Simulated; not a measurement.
Input and command of a plane-wave DFT calculation:

```yaml
crystal:
  lattice:
    - [1.6127649204, 0.9995886117, 7.5090701973]
    - [-1.6127649204, 0.9995886117, 7.5090701973]
    - [0.0, -1.7877701009, 7.4838192312]
  atoms:
    - { symbol: Hf, position: [0.7782608527, 0.7782608527, 0.7815415718] }
    - { symbol: Hf, position: [0.2217391473, 0.2217391473, 0.2184584282] }
    - { symbol: Hf, position: [0.0, 0.0, 0.0] }
    - { symbol: "N", position: [0.6119412025, 0.6119412025, 0.6097328138] }
    - { symbol: "N", position: [0.3880587975, 0.3880587975, 0.3902671862] }
basis:
  ecutwfc: 420
kpoints:
  mp_grid: { grid: [12, 12, 12] }
hamiltonian:
  xc: pbe
scf:
  occupations: { method: gaussian, width: 0.1 }
output:
  forces: true
  stress: true
  eigenvalues: true
  write_density: true
  write_potential: true
  elf: true
  volumetric_format: npy
relax:
  adjacent_minimum: "off"
  f_tol: 0.008
  max_steps: 40
```

```bash
dft run input.yaml --threads 1 --pin off --max-ram 2560MiB --backend cpu --events-out ev --progress --plain --runs-dir out
```

Processor: Intel(R) Xeon(R) 6975P-C (Granite Rapids), 1 thread, on a host shared with other jobs.

How long does it run, and how much memory does it take?

About 5.9 min on 1 thread of Intel(R) Xeon(R) 6975P-C (Granite Rapids) (shared host), peak memory 1.3 GiB. It solves 53 bands at 476 k points (the mesh reduced by the symmetry that the task leaves, which can be less than the crystal's) with about 1337 plane waves, in 43 SCF iterations over 7 ionic steps.
